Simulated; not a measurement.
**LaNi2As2: the effect of target pressure**

LaNi2As2:

```xyz
5
Lattice="-2.0553 2.0553 5.0182 2.0553 -2.0553 5.0182 2.0553 2.0553 -5.0182" Properties=species:S:1:pos:R:3 pbc="T T T"
La    0.0000    0.0000    0.0000
As    0.0000    0.0000    3.6316
As    0.0000    0.0000    6.4049
Ni    0.0000    2.0553    2.5091
Ni    2.0553    0.0000    2.5091
```

The cell is a database's computed one.

Alike in all runs:

- Program: an electronic-structure code
- Task: relaxation of cell and atoms
- Functional: PBEsol
- Potentials or basis: built-in PAW
- Cutoff: 420 eV (not typed: the program's choice for these potentials)
- k mesh: 7 × 7 × 7
- Occupations: fermi-dirac, width 0.05 eV
- Spin: collinear spin, ferromagnetic start
- Starting moments: [0.0, 0.0, 0.0, 1.0, 1.0] μB

Each run relaxes the cell or the atoms first.

```tsv
target pressure	target pressure	relaxed volume (Å³/atom)
2 GPa	2 GPa	?
5 GPa	5 GPa	16.09
10 GPa	10 GPa	15.58
```

**Question.** What does the run with target pressure 2 GPa give?

**Answer.** Relaxed volume 16.45 Å³/atom.

Caveats: the plane-wave basis is chosen anew once the cell has moved, so the energies of steps on either side of that aren't comparable; the PAW data sets come from PBE, with cores solved anew for the run's functional, which leaves a small shift of forces and pressure; the starting moments weren't kept.

Run times: 3 timed runs behind this (PBEsol cell relaxation; inputs of 5 atoms) needed 92 s to 2.5 min of wall time each, on 2 threads of Intel Xeon at 2.7 GHz. Launch command: `dft run input.yaml --threads 2 --pin off --max-ram 5632MiB --backend cpu --events-out ev --progress --plain --runs-dir out`. The hosts were shared with other jobs. The program was a development build.
